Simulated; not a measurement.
# ZrTi (P-6m2): further runs

The runs below take ZrTi through relaxation of cell and atoms, with PBEsol.

Program: an electronic-structure code. These are calculated values, not measurements. Logs are shortened: lines on timing, memory, paths and dates and some standing lists are left out, and cuts for length are marked.

## 1. The structure

Symmetry: P-6m2, No. 187, hexagonal system. The conventional cell has a = 3.109 Å, b = 3.109 Å, c = 4.920 Å, α = 90.00°, β = 90.00°, γ = 120.00°. Zr (site symmetry -6m2) is surrounded by 6 Ti at 3.05 Å and 6 Zr at 3.11 Å. Ti (site symmetry -6m2) has 6 Zr at 3.05 Å and 6 Ti at 3.11 Å as nearest neighbours.

The cell comes from a database or a generator and needn't be the stable form of this composition.

## 2. Relaxation of cell and atoms, PBEsol

Contents of input.yaml:

```yaml
crystal:
  lattice:
    - [3.1089941869, 0.0, 0.0]
    - [-1.5544970934, 2.6924679461, 0.0]
    - [0.0, 0.0, 4.920467]
  atoms:
    - { symbol: Zr, position: [0.0, 0.0, 0.0] }
    - { symbol: Ti, position: [0.3333333333, 0.6666666667, 0.5] }
hamiltonian:
  xc: pbesol
  pseudopotentials: { kind: paw }
kpoints:
  mp_grid: { grid: [10, 10, 6] }
scf:
  occupations: { method: fermi_dirac, width: 0.05 }
output:
  forces: true
  stress: true
  eigenvalues: true
relax:
  f_tol: 0.01
  max_steps: 40
  cell: { stress_tol: 0.05 }
```

Potentials or basis: built-in PAW.

Command:

```console
> dft run input.yaml --threads 2 --pin off --max-ram 5632MiB --backend cpu --events-out ev --progress --plain --runs-dir out
```

The program printed:

```text
Warning: RAYON_NUM_THREADS=2 ignored (pool sized by the plan → 2); use --threads N
Engine: dft, aarch64-unknown-linux-gnu
Pseudopotentials: kind: paw
Pseudopotential: Zr, paw, valence charge 12, recommended cutoff 420 eV (normal), Zr.paw
Pseudopotential: Ti, paw, valence charge 12, recommended cutoff 420 eV (normal), Ti.paw
Functional definition: PBEsol
  exchange = pbesol_x
  correlation = pbesol_c
Crystal: 2 atoms, lattice volume = 41.189 Å³
Basis set: ecut = 420 eV, 809 PW (Γ), exchange–correlation on 48×48×72 points (8 copies of the dense FFT grid, shifted against one another)
Bands: 16, of which v1, the nominal top of the filled ones, is band 12 counted from 1 (11 counted from 0)
Symmetry: 12 space group operations
Space group: P-6m2 (ITA 187), of the structure as read, at distance tolerance 3.5e-5 Å
k-points: 56 of 600 (time reversal used)
Non-local potential: Zr, projectors of the file, l = 0: 3, l = 1: 2, l = 2: 2, l = 3: 2
Non-local potential: Ti, projectors of the file, l = 0: 3, l = 1: 2, l = 2: 3, l = 3: 1
PAW form: soft (Blöchl's): semilocal exchange-correlation on the pseudo side does not see the compensation charge
PAW frozen core: Zr, regenerated for the run's functional, and the local potential with it (the file was generated under x = pbe(κ = 0.804, μ = 0.2195149727645171), c = pbe(β = 0.06672455060314922))
PAW frozen core: Ti, regenerated for the run's functional, and the local potential with it (the file was generated under x = pbe(κ = 0.804, μ = 0.2195149727645171), c = pbe(β = 0.06672455060314922))
PAW one-centre angular grid: Zr, 590 points (default); XC on 64 Gauss nodes
PAW one-centre angular grid: Ti, 590 points (default); XC on 64 Gauss nodes
Initial density: superposition of atomic densities (neutral atoms: chi_scale 0, normalization atom), corrected by the library's trained network
Initial wavefunctions: pseudopotential atomic-orbital guess
Functional: x = pbesol(κ = 0.804, μ = 0.12345679012345678), c = pbesol(β = 0.046)
SCF iter   1: F=—  HF=-6602.367787 eV  |F-HF|=—  |Δ(HF+E_count)|=         —  Δρ=5.18e-3  dr2=7.17e-3  ethr=1.77e-3  ⟨swp⟩=4.6  Hψ=3740  notcnv=0
preconditioner: auto → none  [metal: Δε(μ)=0.038 eV  Ē_g=2.847 eV  σ=0.050 eV  W_gap=0.19  n_scr=8 (ndim 8)  ℏωp=16.4 eV  f_vac=0.000  D(μ)=1.84/eV (n_scr^D=22)  sad-step TF]
SCF iter   2: F=—  HF=-6602.365597 eV  |F-HF|=—  |Δ(HF+E_count)|=   2.19e-3  Δρ=2.52e-3  dr2=3.39e-3  ethr=2.99e-5  ⟨swp⟩=2.8  Hψ=1993  notcnv=0
SCF iter   3: F=—  HF=-6602.365161 eV  |F-HF|=—  |Δ(HF+E_count)|=   4.35e-4  Δρ=7.75e-4  dr2=4.06e-4  ethr=1.41e-5  ⟨swp⟩=2.0  Hψ=1304  notcnv=0
SCF iter   4: F=—  HF=-6602.365111 eV  |F-HF|=—  |Δ(HF+E_count)|=   5.03e-5  Δρ=4.47e-4  dr2=2.45e-4  ethr=1.69e-6  ⟨swp⟩=2.0  Hψ=1136  notcnv=0
SCF iter   5: F=—  HF=-6602.365096 eV  |F-HF|=—  |Δ(HF+E_count)|=   1.53e-5  Δρ=1.66e-4  dr2=2.93e-5  ethr=1.02e-6  ⟨swp⟩=1.0  Hψ=896  notcnv=0
SCF iter   6: F=—  HF=-6602.365084 eV  |F-HF|=—  |Δ(HF+E_count)|=   1.20e-5  Δρ=3.91e-5  dr2=1.55e-6  ethr=1.22e-7  ⟨swp⟩=1.0  Hψ=898  notcnv=0
SCF iter   7: F=-6602.365084 eV  HF=-6602.365084 eV  |F-HF|=2.65e-8  |Δ(HF+E_count)|=   8.51e-8  Δρ=5.18e-6  dr2=3.08e-8  ethr=4.17e-10  ⟨swp⟩=3.0  Hψ=3072  notcnv=0
SCF 1 converged in 7 iterations: F = -6602.365084 eV  dr2 = 3.08e-8
relax step   1: F+E_penalty+E_count = -6602.36508365 eV  Δ(F+E_penalty+E_count) = +0.000e0 eV  max|allowed force component| = 3.238e-17 eV/Å  Δτ_max = 0.0000 Å  P = -4.453 GPa  Ω = 41.189 Å³  (7 SCF iters, dr2 threshold 1.00e-7 eV, accepted)
Crystal: 2 atoms, lattice volume = 37.317 Å³
Basis set: ecut = 420 eV, 711 PW (Γ), exchange–correlation on 48×48×72 points (8 copies of the dense FFT grid, shifted against one another)
Initial density: handed on by an earlier stage of this run
Initial wavefunctions: those handed on with the density
iter 1 solved again at ethr=3.14e-4 eV; its pass at ethr=3.10e-3 eV (dr2=7.53e-2 eV) is discarded
SCF iter   1: F=—  HF=-6602.361375 eV  |F-HF|=—  |Δ(HF+E_count)|=         —  Δρ=8.84e-3  dr2=7.57e-2  ethr=3.14e-4  ⟨swp⟩=1.0  Hψ=5928  notcnv=0
preconditioner: auto → none  [metal: Δε(μ)=0.058 eV  Ē_g=3.119 eV  σ=0.050 eV  W_gap=0.26  n_scr=8 (ndim 8)  ℏωp=17.2 eV  f_vac=0.000  D(μ)=1.85/eV (n_scr^D=22)]
SCF iter   2: F=—  HF=-6602.355539 eV  |F-HF|=—  |Δ(HF+E_count)|=   5.84e-3  Δρ=2.36e-3  dr2=2.75e-3  ethr=3.14e-4  ⟨swp⟩=2.0  Hψ=1123  notcnv=0
SCF iter   3: F=—  HF=-6602.355164 eV  |F-HF|=—  |Δ(HF+E_count)|=   3.75e-4  Δρ=1.00e-3  dr2=1.05e-3  ethr=1.14e-5  ⟨swp⟩=2.0  Hψ=1078  notcnv=0
SCF iter   4: F=—  HF=-6602.355103 eV  |F-HF|=—  |Δ(HF+E_count)|=   6.06e-5  Δρ=2.80e-4  dr2=1.54e-5  ethr=4.36e-6  ⟨swp⟩=1.4  Hψ=926  notcnv=0
SCF iter   5: F=—  HF=-6602.355106 eV  |F-HF|=—  |Δ(HF+E_count)|=   3.07e-6  Δρ=4.38e-5  dr2=2.60e-7  ethr=6.40e-8  ⟨swp⟩=2.5  Hψ=1443  notcnv=0
SCF iter   6: F=-6602.355106 eV  HF=-6602.355106 eV  |F-HF|=1.32e-9  |Δ(HF+E_count)|=   1.19e-7  Δρ=5.46e-6  dr2=5.33e-9  ethr=8.33e-10  ⟨swp⟩=4.5  Hψ=3089  notcnv=0
SCF 2 converged in 6 iterations: F = -6602.355106 eV  dr2 = 5.33e-9
relax step   2: F+E_penalty+E_count = -6602.35510647 eV  Δ(F+E_penalty+E_count) = +9.977e-3 eV  max|allowed force component| = 6.418e-17 eV/Å  Δτ_max = 0.0000 Å  P = +6.068 GPa  Ω = 37.317 Å³  energy of the carried Pulay correction = +3.092e-4 eV  (6 SCF iters, dr2 threshold 2.00e-7 eV, rejected (line search))
Crystal: 2 atoms, lattice volume = 39.454 Å³
Basis set: ecut = 420 eV, 761 PW (Γ), exchange–correlation on 48×48×72 points (8 copies of the dense FFT grid, shifted against one another)
iter 1 solved again at ethr=1.22e-4 eV; its pass at ethr=3.10e-3 eV (dr2=2.92e-2 eV) is discarded
SCF iter   1: F=—  HF=-6602.393969 eV  |F-HF|=—  |Δ(HF+E_count)|=         —  Δρ=5.28e-3  dr2=2.93e-2  ethr=1.22e-4  ⟨swp⟩=1.0  Hψ=5868  notcnv=0
preconditioner: auto → none  [metal: Δε(μ)=0.069 eV  Ē_g=2.918 eV  σ=0.050 eV  W_gap=0.31  n_scr=8 (ndim 8)  ℏωp=16.7 eV  f_vac=0.000  D(μ)=1.65/eV (n_scr^D=22)]
SCF iter   2: F=—  HF=-6602.391869 eV  |F-HF|=—  |Δ(HF+E_count)|=   2.10e-3  Δρ=1.29e-3  dr2=8.50e-4  ethr=1.22e-4  ⟨swp⟩=1.6  Hψ=972  notcnv=0
SCF iter   3: F=—  HF=-6602.391739 eV  |F-HF|=—  |Δ(HF+E_count)|=   1.30e-4  Δρ=6.31e-4  dr2=4.53e-4  ethr=3.54e-6  ⟨swp⟩=2.0  Hψ=1098  notcnv=0
SCF iter   4: F=—  HF=-6602.391715 eV  |F-HF|=—  |Δ(HF+E_count)|=   2.43e-5  Δρ=1.68e-4  dr2=6.28e-6  ethr=1.89e-6  ⟨swp⟩=1.4  Hψ=926  notcnv=0
SCF iter   5: F=—  HF=-6602.391706 eV  |F-HF|=—  |Δ(HF+E_count)|=   8.23e-6  Δρ=2.71e-5  dr2=1.16e-7  ethr=2.62e-8  ⟨swp⟩=2.6  Hψ=1387  notcnv=0
SCF iter   6: F=—  HF=-6602.391706 eV  |F-HF|=—  |Δ(HF+E_count)|=   3.03e-8  Δρ=3.51e-6  dr2=1.90e-9  ethr=4.84e-10  ⟨swp⟩=1.4  Hψ=1029  notcnv=0
SCF iter   7: F=—  HF=-6602.391706 eV  |F-HF|=—  |Δ(HF+E_count)|=  2.23e-10  Δρ=3.36e-7  dr2=2.77e-11  ethr=7.93e-12  ⟨swp⟩=2.1  Hψ=1374  notcnv=0
SCF iter   8: F=-6602.391706 eV  HF=-6602.391706 eV  |F-HF|=1.82e-12  |Δ(HF+E_count)|=  4.55e-12  Δρ=6.33e-8  dr2=1.29e-12  ethr=1.00e-12  ⟨swp⟩=5.0  Hψ=3369  notcnv=0
SCF 3 converged in 8 iterations: F = -6602.391706 eV  dr2 = 1.29e-12
relax step   3: F+E_penalty+E_count = -6602.39170646 eV  Δ(F+E_penalty+E_count) = -2.662e-2 eV  max|allowed force component| = 1.417e-17 eV/Å  Δτ_max = 0.0000 Å  P = -0.308 GPa  Ω = 39.454 Å³  energy of the carried Pulay correction = +1.348e-4 eV  (8 SCF iters, accepted)
Crystal: 2 atoms, lattice volume = 39.331 Å³
iter 1 solved again at ethr=4.17e-7 eV; its pass at ethr=3.10e-3 eV (dr2=1.00e-4 eV) is discarded
SCF iter   1: F=—  HF=-6602.391843 eV  |F-HF|=—  |Δ(HF+E_count)|=         —  Δρ=3.18e-4  dr2=1.07e-4  ethr=4.17e-7  ⟨swp⟩=1.8  Hψ=5183  notcnv=0
preconditioner: auto → none  [metal: Δε(μ)=0.040 eV  Ē_g=2.948 eV  σ=0.050 eV  W_gap=0.19  n_scr=8 (ndim 8)  ℏωp=16.7 eV  f_vac=0.000  D(μ)=1.76/eV (n_scr^D=22)]
SCF iter   2: F=—  HF=-6602.391829 eV  |F-HF|=—  |Δ(HF+E_count)|=   1.43e-5  Δρ=8.02e-5  dr2=3.29e-6  ethr=4.17e-7  ⟨swp⟩=1.4  Hψ=924  notcnv=0
SCF iter   3: F=—  HF=-6602.391828 eV  |F-HF|=—  |Δ(HF+E_count)|=   5.87e-7  Δρ=3.94e-5  dr2=1.77e-6  ethr=1.37e-8  ⟨swp⟩=2.1  Hψ=1115  notcnv=0
iter 4 did not close the SCF: its close was put off for the readings that it lacked (scf_convergence_deferred on its scf_iter line)
SCF iter   4: F=-6602.391828 eV  HF=-6602.391828 eV  |F-HF|=1.82e-11  |Δ(HF+E_count)|=   1.10e-7  Δρ=1.03e-5  dr2=2.30e-8  ethr=7.38e-9  ⟨swp⟩=1.4  Hψ=927  notcnv=0
iter 5 did not close the SCF: its close was put off for the readings that it lacked (scf_convergence_deferred on its scf_iter line)
SCF iter   5: F=-6602.391828 eV  HF=-6602.391828 eV  |F-HF|=2.91e-11  |Δ(HF+E_count)|=   1.67e-9  Δρ=1.57e-6  dr2=4.47e-10  ethr=9.60e-11  ⟨swp⟩=2.4  Hψ=1413  notcnv=0
SCF iter   6: F=-6602.391828 eV  HF=-6602.391828 eV  |F-HF|=2.73e-12  |Δ(HF+E_count)|=  1.03e-10  Δρ=1.87e-7  dr2=4.67e-12  ethr=1.86e-12  ⟨swp⟩=1.1  Hψ=2077  notcnv=0
SCF 4 converged in 6 iterations: F = -6602.391828 eV  dr2 = 4.67e-12
relax step   4: F+E_penalty+E_count = -6602.39182825 eV  Δ(F+E_penalty+E_count) = -1.218e-4 eV  max|allowed force component| = 8.327e-17 eV/Å  Δτ_max = 0.0000 Å  P = +0.018 GPa  Ω = 39.331 Å³  energy of the carried Pulay correction = +1.446e-4 eV  (6 SCF iters, dr2 threshold 2.00e-7 eV, accepted)
Initial wavefunctions: pseudopotential atomic-orbital guess (no wavefunctions were taken with the density)
iter 1 solved again at ethr=2.29e-8 eV; its pass at ethr=3.10e-3 eV (dr2=5.50e-6 eV) is discarded
SCF iter   1: F=—  HF=-6602.391694 eV  |F-HF|=—  |Δ(HF+E_count)|=         —  Δρ=3.37e-5  dr2=5.39e-8  ethr=2.29e-8  ⟨swp⟩=3.0  Hψ=6541  notcnv=0
preconditioner: auto → none  [metal: Δε(μ)=0.042 eV  Ē_g=2.947 eV  σ=0.050 eV  W_gap=0.20  n_scr=8 (ndim 8)  ℏωp=16.7 eV  f_vac=0.000  D(μ)=1.75/eV (n_scr^D=22)]
SCF iter   2: F=—  HF=-6602.391687 eV  |F-HF|=—  |Δ(HF+E_count)|=   7.07e-6  Δρ=1.66e-5  dr2=1.35e-8  ethr=2.25e-10  ⟨swp⟩=2.6  Hψ=1561  notcnv=0
SCF iter   3: F=—  HF=-6602.391687 eV  |F-HF|=—  |Δ(HF+E_count)|=   1.43e-8  Δρ=1.64e-6  dr2=1.36e-9  ethr=5.63e-11  ⟨swp⟩=2.9  Hψ=1542  notcnv=0
SCF iter   4: F=—  HF=-6602.391687 eV  |F-HF|=—  |Δ(HF+E_count)|=  6.09e-11  Δρ=6.41e-7  dr2=3.03e-10  ethr=5.68e-12  ⟨swp⟩=2.0  Hψ=1129  notcnv=0
SCF iter   5: F=—  HF=-6602.391687 eV  |F-HF|=—  |Δ(HF+E_count)|=  6.37e-12  Δρ=2.09e-7  dr2=2.41e-11  ethr=1.26e-12  ⟨swp⟩=1.0  Hψ=897  notcnv=0
SCF iter   6: F=-6602.391687 eV  HF=-6602.391687 eV  |F-HF|=1.82e-12  |Δ(HF+E_count)|=  1.82e-12  Δρ=3.48e-8  dr2=6.55e-13  ethr=1.00e-12  ⟨swp⟩=4.6  Hψ=3207  notcnv=0
SCF 5 converged in 6 iterations: F = -6602.391687 eV  dr2 = 6.55e-13
relax step   5: F+E_penalty+E_count = -6602.39168692 eV  Δ(F+E_penalty+E_count) = +1.413e-4 eV  max|allowed force component| = 8.327e-17 eV/Å  Δτ_max = 0.0000 Å  P = +0.019 GPa  Ω = 39.331 Å³  stress off target by 2.96e-2 GPa  SCF on the basis re-selected at this cell (its energy is not comparable with the rows above)  (6 SCF iters)
basis re-selected at this cell: Δ(F+E_penalty+E_count) = +1.413e-4 eV, ΔP = +0.001 GPa vs the last step (what re-selecting the basis moved, of the pressure what is left beyond the Pulay correction that the steps carried, after the strain that the cell walked since its last selection, with what the two solves' SCF thresholds leave and, on support functions, any second-order correction that the steps lacked; it is no measure of the basis error at this ecutwfc). This SCF's stress stands 2.96e-2 GPa from its target on what of the cell is left free (relax.cell.stress_tol is 5.00e-2 GPa) and its largest allowed force component is 8.33e-17 eV/Å (relax.f_tol is 1.00e-2 eV/Å): within both
SCF converged after 6 iterations
Free energy (F): -6602.391687 eV
Harris-Foulkes:  -6602.391687 eV  (|F-HF|=1.82e-12)
Internal energy: -6602.376721 eV  (E = F + TS)
E sigma→0 (E₀):  -6602.384204 eV
Entropy (-TS):   -0.014966 eV (-7.483 meV/atom)
Fermi energy:    14.082037 eV
--- Per-component energies (eV) ---
  E_band       = -241.353305
  E_kinetic    = 606.467955
  E_local      = -1429.911558  (includes V_loc(G=0)·N_el)
  E_nonlocal   = 92.114289
  E_hartree    = 527.250814
  E_xc         = -257.391196
  E_vxc        = -312.162643  (∫ρ·V_xc dr)
  E_paw        = -3922.809853  (= ΣΔE_a)
  E_vpaw       = -252.363117  (= ΣTr[D̂ρ^β])
  E_aug_tail   = 0.000147  (compensation charges beyond the density's cutoff)
  E_ewald      = -2218.402423
  E_core_change = 0.305105  (= ΣΔE_core)
  E_smearing   = -0.014966  (= −TS)
  E_closure    = 0.000000  (closes the sum)
  Σ components = -6602.391687   (vs F -6602.391687, Δ=0.00e0)
--- Forces (eV/Å), atoms counted from 1 ---
  atom   1  Zr     0.00000000     0.00000000    -0.00000000
  atom   2  Ti     0.00000000    -0.00000000     0.00000000
  max |Σ_I F_I| component: 8.15e-17 eV/Å
--- Stress (GPa, compression-positive) ---
        0.013555       0.000000      -0.000000
        0.000000       0.013555       0.000000
       -0.000000       0.000000       0.029558
  P = ⅓ Tr σ = 0.0189 GPa (0.189 kbar)
--- Band table (eV; the first three rows and the last of 56) ---
  k-point 0: bands = ["-42.5429", "-34.2452", "-18.9938", "-18.6980", "-18.6980", "-12.3721", "-11.7396", "-11.7396", "8.1935", "11.1528", "14.8719", "14.8719", "15.0359", "15.3095", "15.6337", "15.6337"]
  k-point 1: bands = ["-42.5428", "-34.2457", "-18.9876", "-18.6979", "-18.6979", "-12.3859", "-11.7398", "-11.7398", "8.4373", "11.1111", "14.7790", "14.7790", "14.8265", "14.9518", "15.3541", "15.3541"]
  k-point 2: bands = ["-42.5426", "-34.2467", "-18.9753", "-18.6977", "-18.6977", "-12.4135", "-11.7403", "-11.7403", "9.1118", "10.8115", "14.2469", "14.5294", "14.6997", "14.6997", "15.0390", "15.0390"]
  k-point 55: bands = ["-42.4934", "-34.0634", "-18.9497", "-18.9276", "-18.8872", "-12.6209", "-12.4112", "-12.1952", "12.1071", "12.7780", "12.9604", "13.4121", "13.9477", "14.1665", "15.8791", "15.9899"]
--- Relaxed structure (4 steps of the walk, 3 accepted, 1 SCFs on fresh bases) ---
  F+E_penalty+E_count = -6602.39168692 eV   max|allowed force component| = 8.327e-17 eV/Å   (the final SCF, on the basis selected at the relaxed cell)
  cell:  # Å, volume = 39.3310 Å³
    - [3.0608926322759658, -2.8420910860998094e-11, 1.7444040193863335e-18]
    - [-1.5304463161133697, 2.650810777821817, -8.722020096791389e-19]
    - [2.7607907561172052e-18, 1.4634793943231479e-33, 4.847393239239864]
  atoms:
    - { symbol: Zr, position: [3.0814879110195774e-33, -3.7007434155248937e-17, -5.708092007455225e-35] }
    - { symbol: Ti, position: [0.3333333333333333, 0.6666666666666666, 0.5] }
```

Wall time 12 s (2 threads of Arm Neoverse V1, shared host); peak memory 0.37 GiB.

What came out:

```
Free energy                            : -6602.3917 eV
Relaxed volume                         : 19.67 Å³/atom
Relaxed cell                           : a = 3.061 Å, b = 3.061 Å, c = 4.847 Å, α = 90.00°, β = 90.00°, γ = 120.00°
Space group after relaxing (to 0.05 Å) : P-6m2 (No. 187)
Energy gained by relaxing              : 13.3 meV/atom
Ionic steps                            : 4
Pressure after relaxing                : 0.0 GPa
Band gap on the k mesh                 : none (metal or under the smearing width)
```

The path:
```
step  energy change (eV)  largest force (eV/Å)  volume (Å³)
   1              0.0000                0.0000        41.19
   2             -0.0266                0.0000        39.45
   3             -0.0267                0.0000        39.33
   4             -0.0266                0.0000        39.33
```

Final structure:
```cif
data_structure
_symmetry_space_group_name_H-M 'P 1'
_symmetry_Int_Tables_number 1
_cell_length_a 3.0609
_cell_length_b 3.0609
_cell_length_c 4.8474
_cell_angle_alpha 90.000
_cell_angle_beta 90.000
_cell_angle_gamma 120.000
_cell_volume 39.33
loop_
_atom_site_label
_atom_site_type_symbol
_atom_site_fract_x
_atom_site_fract_y
_atom_site_fract_z
_atom_site_occupancy
Zr1 Zr 0.00000 0.00000 0.00000 1
Ti1 Ti 0.33333 0.66667 0.50000 1
```

Levels at points of the mesh, in eV from the Fermi level:
| k point | band 10 | band 11 | band 12 | band 13 | band 14 | band 15 |
| --- | --- | --- | --- | --- | --- | --- |
| (0.00, 0.00, 0.00) | -2.93 | 0.79 | 0.79 | 0.95 | 1.23 | 1.55 |
| (0.00, 0.00, -0.50) | -3.94 | 0.04 | 0.15 | 0.68 | 0.68 | 0.73 |
| (0.00, -0.50, 0.00) | -2.11 | -2.09 | -0.34 | 0.47 | 0.74 | 1.35 |
| (0.00, -0.50, -0.50) | -2.78 | -0.98 | -0.77 | 1.15 | 1.50 | 2.23 |

Caveat: the plane-wave basis is chosen anew once the cell has moved, so the energies of steps on either side of that aren't comparable; the PAW data sets come from PBE, with cores solved anew for the run's functional, which leaves a small shift of forces and pressure.

## 3. Relaxation of cell and atoms, PBEsol, target pressure 2 GPa, at which the enthalpy is minimised

input.yaml, as its differences from that of step 2:

```diff
@@ -22,2 +22,2 @@
   max_steps: 40
-  cell: { stress_tol: 0.05 }
+  cell: { stress_tol: 0.05, p_target: 2.0 }
```

Potentials or basis: built-in PAW.

Command:

```console
> dft run input.yaml --threads 2 --pin off --max-ram 5632MiB --backend cpu --events-out ev --progress --plain --runs-dir out
```

Run time: 14 s. Hardware: 2 threads of Arm Neoverse V1, shared host; peak memory 0.38 GiB.

The run converged. Its results:

```yaml
Free_energy: -6602.3872 eV
Relaxed_volume: 19.31 Å³/atom
Relaxed_cell: a = 3.040 Å, b = 3.040 Å, c = 4.824 Å, α = 90.00°, β = 90.00°, γ = 120.00°
Space_group_after_relaxing_to_0.05_Å: P-6m2 (No. 187)
Energy_change_on_relaxing_the_enthalpy_is_what_falls: -11.1 meV/atom
Ionic_steps: 5
Pressure_after_relaxing: 2.0 GPa
Band_gap_on_the_k_mesh: none (metal or under the smearing width)
```

Step by step:
| step | energy change (eV) | largest force (eV/Å) | volume (Å³) |
| --- | --- | --- | --- |
| 1 | 0.0000 | 0.0000 | 41.19 |
| 2 | -0.0248 | 0.0000 | 38.85 |
| 3 | -0.0221 | 0.0000 | 38.60 |
| 4 | -0.0223 | 0.0000 | 38.61 |
| 5 | -0.0221 | 0.0000 | 38.61 |

Final structure:
```xyz
2
Lattice="3.0403 0.0000 0.0000 -1.5201 2.6330 0.0000 0.0000 0.0000 4.8237" Properties=species:S:1:pos:R:3 pbc="T T T"
Zr    0.0000    0.0000    0.0000
Ti    0.0000    1.7553    2.4119
```

Levels at points of the mesh, in eV from the Fermi level:
```tsv
k point	band 10	band 11	band 12	band 13	band 14	band 15
(0.00, 0.00, 0.00)	-2.97	0.80	0.80	0.95	1.28	1.57
(0.00, 0.00, -0.50)	-3.95	0.02	0.15	0.70	0.70	0.75
(0.00, -0.50, 0.00)	-2.17	-2.12	-0.31	0.49	0.76	1.37
(0.00, -0.50, -0.50)	-2.83	-1.01	-0.79	1.20	1.53	2.33
```

Caveat: the plane-wave basis is chosen anew once the cell has moved, so the energies of steps on either side of that aren't comparable; the PAW data sets come from PBE, with cores solved anew for the run's functional, which leaves a small shift of forces and pressure.
